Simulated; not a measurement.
Theory: DFT PBE, scalar-relativistic, plane waves, PAW, and for the lanthanide a 4f-in-core norm-conserving potential. All cells share a 690 eV cutoff and Γ-centred k meshes spaced about 0.3 Å⁻¹ or finer (0.25 for metals, 2π included). No spin polarisation.

These relaxed cells of Tb₂Tl both derive from the bcc lattice, more or less distorted, and differ in how Tb and Tl are arranged on its sites.

Cell 1.

```xyz
6
Lattice="5.4327 0.0000 0.0000 -2.7163 4.7049 0.0000 0.0000 0.0000 6.7345" Properties=species:S:1:pos:R:3 pbc="T T T"
Tb    0.0000    0.0000    0.0000
Tb    0.0000    0.0000    3.3673
Tb    0.0000    3.1366    5.0509
Tb    2.7163    1.5683    1.6836
Tl    0.0000    3.1366    1.6836
Tl    2.7163    1.5683    5.0509
```

Cell 2.

```xyz
3
Lattice="5.2745 0.0000 0.0000 -2.6372 4.5678 0.0000 0.0000 0.0000 3.6799" Properties=species:S:1:pos:R:3 pbc="T T T"
Tb    0.0000    3.0452    0.9938
Tb    2.6372    1.5226    2.6861
Tl    0.0000    0.0000    0.0000
```

**Question.** Which ordering is lower in energy, and by how much?

**Answer.** Cell 1 (P6_3/mmc) is lower; cell 2 (P-3m1) lies 124 meV/atom higher. Cell 1, 28.7 Å³/atom, no gap on its mesh: Tb on a site of symmetry -3m has 8 Tb at 3.37–3.56 Å and 6 Tl at 3.56 Å; around Tb on a site of symmetry -6m2 lie 3 Tl at 3.14 Å, 2 Tl at 3.37 Å and 6 Tb at 3.56 Å; around Tl lie 3 Tb at 3.14 Å, 2 Tb at 3.37 Å and 6 Tb at 3.56 Å. Cell 2, 29.6 Å³/atom, no gap on its mesh: Tb is surrounded by 3 Tl at 3.20 Å, 8 Tb at 3.48–3.68 Å and 3 Tl at 4.06 Å; around Tl lie 6 Tb at 3.20 Å, 2 Tl at 3.68 Å and 6 Tb at 4.06 Å.

These runs have no spin–orbit coupling, which can matter for Tl. Cells relaxed within their symmetry can be saddle points. Other orderings may lie lower.

The lanthanide is trivalent by construction, without f bands, f moments or other valences.

Time and hardware: of two of the runs behind this (PBE cell relaxation; inputs of 3 to 6 atoms), the shorter took 4.9 min of wall time and the longer 5.2 min, on one thread of Intel Xeon at 2.5 GHz (Skylake/Cascade Lake). Launch command: `dft run input.yaml --threads 1 --pin off --max-ram 2816MiB --backend cpu --events-out ev --progress --plain --runs-dir out`. The hosts were shared, so the times are rough. The program was a development build.
